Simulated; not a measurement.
# IrO₂: stiffness from a series of strains

```
CELL_PARAMETERS angstrom
4.49900 0.00000 0.00000
0.00000 4.49900 0.00000
0.00000 0.00000 3.14600
ATOMIC_POSITIONS crystal
Ir 0.00000 0.00000 0.00000
Ir 0.50000 0.50000 0.50000
O 0.31100 0.31100 0.00000
O 0.18900 0.81100 0.50000
O 0.68900 0.68900 0.00000
O 0.81100 0.18900 0.50000
```

Atom numbers follow the list: Ir1, Ir2, O3, O4, O5, O6.

The cell comes from COD entry 1538153, which wasn't checked; take it as a given geometry. It is an old determination, and later ones may differ.

No spin–orbit coupling, which matters for the heavy atoms here.

These are results of DFT, PBE, all-electron LAPW, scalar-relativistic, not measurements.

Settings: a Γ-centred 8×8×11 k mesh, Fermi–Dirac smearing of 0.05 eV, basis error target 0.5 meV/atom, no spin polarisation.

The strain is applied along the Cartesian axes of the cell as listed (γ is the engineering shear, twice εxy = εyz = εzx). Fractional coordinates are held (clamped ions).

σ is the change of stress from the unstrained cell, whose pressure is 7.92 GPa (positive in compression); in σ tension is positive, so slopes are stress–strain coefficients at that pressure. In a metal the k mesh adds noise.

Only quantities that a quadratic follows smoothly over the whole series are listed; rougher ones are left out.

```csv
γ,σxy (GPa),σyz (GPa)
-0.0300,-6.91,-5.60
-0.0200,-4.54,-3.69
-0.0100,-2.24,-1.82
0.0000,0.00,0.00
0.0200,4.33,3.48
0.0300,6.43,5.15
```

Fit the series and read off the stiffness at zero strain.

Least-squares fits y = p0 + p1 x + p2 x² to the rows give σxy (GPa): p1 = 222, p2 = -270; σyz (GPa): p1 = 179, p2 = -250.

One run, at γ = 0.0100, is withheld. Predict its row.

The fits give 2.20, 1.76; the run gave 2.19, 1.77.

Time and hardware: 7 timed runs behind this (inputs of 6 atoms) took 2.3 to 6.5 min of wall time each (median 5.5 min), on 2 threads of various Arm Neoverse and Intel Xeon processors. Launch command: `dft run input.yaml --threads 2 --pin off --max-ram 6144MiB --backend cpu --events-out ev --progress --plain --runs-dir out`. The hosts were shared with other jobs. The program was a development build.
